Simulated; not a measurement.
## MnO2: the effect of functional

Crystal: MnO2.

```
CELL_PARAMETERS angstrom
2.89417 0.00000 0.00000
-1.44708 2.50642 0.00000
0.00000 0.00000 4.66193
ATOMIC_POSITIONS crystal
Mn 0.00000 0.00000 0.50000
O 0.33333 0.66667 0.70629
O 0.66667 0.33333 0.29371
```

Measurements of this composition are mostly on another form, of space group No. 136.

The cell isn't the ideal one: volume scaled by 1.04.

Alike in all runs:

| Quantity | Value |
| --- | --- |
| Program | unnamed code |
| Task | single point |
| Potentials or basis | all-electron LAPW, scalar-relativistic |
| Basis error allowed | 0.002 eV/atom |
| k mesh | 11 × 11 × 6 |
| Occupations | fermi-dirac, width 0.05 eV |
| Spin | collinear spin, ferromagnetic start |
| Starting moments | [4.0, 0.0, 0.0] μB |

Task: One run gave: gap on the mesh 0.59 eV; pressure -15.2 GPa; largest force 1.04 eV/Å. Which functional did it use?
A. r2SCAN
B. PBEsol
C. LDA

Result: C.

```tsv
functional	cutoff	gap on the mesh (eV)	pressure (GPa)	largest force (eV/Å)
LDA	406 eV (chosen from the basis error)	0.59	-15.2	1.04
PBEsol	406 eV (chosen from the basis error)	0.89	-9.1	0.68
r2SCAN	407 eV (chosen from the basis error)	2.07	-8.2	0.63
```

Caveats: an odd mesh through Γ misses points on the zone boundary, where band edges often lie; a cell with one magnetic atom can't hold antiferromagnetic order, which such compounds often take; forces of over 1 eV/Å show positions far from the minimum, so gaps and moduli don't describe the material at rest (some runs).

Wall time of the runs with 3 atoms in the input: PBEsol single point, 39 s; LDA single point, 41 s; r2SCAN single point, 58 s. They ran on 4 threads of Intel Xeon at 2.5 GHz (Skylake/Cascade Lake). Launch command: `dft run input.yaml --threads 4 --pin off --max-ram 12288MiB --backend cpu --events-out ev --progress --plain --runs-dir out`. This isn't a like-for-like benchmark. The hosts were shared, so the times are rough. The program was a development build.
